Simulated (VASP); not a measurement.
Set up this calculation in VASP 6.6.1, as the native input.

```yaml
Task: single point
Functional: PBE
Potentials_or_basis: VASP PAW PBE potentials, release 64 (Fe)
Cutoff: 520 eV
k_mesh: 12 × 12 × 12
Occupations: fermi-dirac, width 0.05 eV
Spin: collinear spin, ferromagnetic start
Starting_moments: "[3.0] μB"
Further_INCAR_settings: ALGO = Normal; EDIFF = 1e-07; NBANDS = 14
```

The structure of Fe lies in POSCAR:

```
Fe
1.0
    0.0149510000      1.8582730000      1.8104460000
    1.7845030000      0.0349350000      1.7904620000
    1.8472470000      1.9010320000     -0.0278090000
Fe
1
Direct
   -0.0000030000     -0.0078960000     -0.0147710000
```

This isn't the form of Fe at room conditions, which is bcc.

The cell isn't the ideal one: cell strained at random at fixed volume.

These files were run (other wordings do the same):

INCAR

```
PREC = Accurate
ENCUT = 520
EDIFF = 1E-7
ISMEAR = -1
SIGMA = 0.05
LREAL = False
LASPH = True
NELM = 100
ALGO = Normal
ISIF = 2
LWAVE = False
LCHARG = False
ISPIN = 2
MAGMOM = 3
LORBIT = 11
LMAXMIX = 4
GGA = PE
NBANDS = 14
```

KPOINTS

```
Automatic mesh
0
Gamma
  12 12 12
```

Potentials or basis: VASP PAW PBE potentials, release 64 (Fe).

Command:

```sh
$ cat potpaw_PBE.64/Fe/POTCAR > POTCAR
$ mpirun -np 1 vasp_std > vasp.out
```

Results of the run:

```yaml
Pressure: -3.3 GPa
Band_gap_on_the_k_mesh: none (metal or under the smearing width)
Net_moment: 2.56 μB per cell
Site_moments: Fe +2.56 μB
Valence_electrons_inside_the_program's_atomic_spheres: Fe 7.13
```

Wall time 4.4 min on 1 thread of Intel(R) Xeon(R) Platinum 8488C (Sapphire Rapids) (shared host), peak memory 0.32 GiB.
